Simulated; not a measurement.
**NbPO5: gradients before and after relaxing the atoms**

Start: a COD entry (the cell was measured well above room temperature), atoms as given.

Space group P4/nmm:1 (No. 129); a = 6.4043, c = 4.1217 Å.

| site | Wyckoff | site symmetry | x | y | z |
| --- | --- | --- | --- | --- | --- |
| Nb | 2c | 4mm | 0.5000 | 0.0000 | 0.7813 |
| P | 2b | -4m2 | 0.5000 | 0.5000 | 0.5000 |
| O5 | 2c | 4mm | 0.5000 | 0.0000 | 0.2049 |
| O7 | 8i | .m. | 0.0000 | 0.1944 | 0.2875 |

One atom of each set is listed.

Level of theory: DFT, PBE, plane waves and PAW, scalar-relativistic, 420 eV cutoff, Γ-centred 4×4×6 k-points, Fermi–Dirac smearing 0.02 eV.

The largest force at the start is 0.65 eV/Å. Relaxing the ions at fixed cell moves them by 0.047 Å at most (atom 5, O) and 0.028 Å rms.

| site | moved (Å) | first shell before | first shell after | V_zz before (10²¹ V/m²) | η before |
| --- | --- | --- | --- | --- | --- |
| Nb | 0.026 | 5 O at 1.75–1.98 Å | 5 O at 1.77–1.98 Å | 1.79 | 0.00 |
| P | 0.000 | 4 O at 1.52 Å | 4 O at 1.53 Å | 1.25 | 0.00 |
| O5 | 0.047 | 1 Nb at 1.75 Å | 1 Nb at 1.77 Å | -0.58 | 0.00 |
| O7 | 0.025 | 1 P at 1.52 Å, 1 Nb at 1.98 Å, angle 153° | 1 P at 1.53 Å, 1 Nb at 1.98 Å, angle 152° | 9.59 | 0.01 |

(1) How do the gradients change?

Results:

(1) 

```tsv
site	V_zz after	η after	change of V_zz
Nb	1.15	0.00	-0.64
P	0.96	0.00	-0.29
O5	-0.34	0.00	+0.24
O7	9.90	0.00	+0.31
```

The largest change of V_zz is on Nb, from 1.79 to 1.15. In per cent, |V_zz| changes by -36 on Nb, -24 on P, -42 to +3 on O (all sites that start above 0.5).

Without spin–orbit coupling (the program notes it for Nb) the gradients can shift by some per cent, and by up to a factor of two, as the program warns.
After: At this cell the principal stresses reach 6 GPa in size with PBE, which can matter for small gradients.

Timing: of two timed runs behind this (inputs of 14 atoms), the shorter needed 16 s of wall time and the longer 48 s, on one thread of AMD EPYC 7R13 (Zen 3). Launch command: `dft run input.yaml --threads 1 --pin off --max-ram 2560MiB --backend cpu --events-out ev --progress --plain --runs-dir out`. The hosts were shared with other jobs. The program was a development build.
